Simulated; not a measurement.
**TiBr2 under changes of volume**

One of the cells (24.681 Å³/atom); the others are scaled copies at fixed shape and fractional positions:

```xyz
3
Lattice="3.6290 0.0000 0.0000 -1.8145 3.1428 0.0000 0.0000 0.0000 6.4920" Properties=species:S:1:pos:R:3 pbc="T T T"
Br    1.8145    1.0476    4.8690
Br    0.0000    2.0952    1.6230
Ti    0.0000    0.0000    0.0000
```

| Quantity | Value |
| --- | --- |
| Program | unnamed code |
| Functional | PBE |
| Potentials or basis | all-electron LAPW, scalar-relativistic |
| Cutoff | 242 eV (chosen from the basis error) |
| Basis error allowed | 0.001 eV/atom |
| k mesh | 8 × 8 × 4 |
| Occupations | fermi-dirac, width 0.05 eV |
| Spin | no spin polarisation |

```csv
volume (Å³/atom),energy over the lowest point (meV/atom),pressure (GPa),largest force (eV/Å)
23.200,8.12,2.7,0.358
23.694,2.09,1.3,0.189
24.187,0.00,0.1,0.033
24.681,?,?,?
25.175,5.99,-1.9,0.243
25.668,13.35,-2.7,0.365
26.162,23.19,-3.5,0.478
```

Q: What does the run at 24.681 Å³/atom give?

A: Energy over the lowest point 1.43 meV/atom; pressure -0.9 GPa; largest force 0.110 eV/Å.

Worked out: A Birch-Murnaghan fit of order 3 (a polynomial in V^(-2/3)) to the other rows has its minimum at 24.22 Å³/atom with B0 = V·E''(V) = 55 GPa and B' = 4.6 at fixed shape and positions, which overstates the stiffness. It gives 1.43 meV/atom at 24.681 Å³/atom, against the run's 1.43, and -dE/dV = -1.0 GPa, against -0.9.

Energies are extrapolated to zero smearing.

Caveats: the cell's inner coordinates are idealised or old, which leaves forces on the atoms; this functional lacks dispersion, which binds the layers, so the pressure and a relaxed spacing across them are unreliable.

Timing: 7 timed runs behind this (PBE single point; inputs of 3 atoms) needed 19 to 26 s of wall time each (median 19 s), on 2 threads of Intel Xeon at 2.5 GHz (Skylake/Cascade Lake). Launch command: `dft run input.yaml --threads 2 --pin off --max-ram 6144MiB --backend cpu --events-out ev --progress --plain --runs-dir out`. The hosts were shared, and the program was a development build.
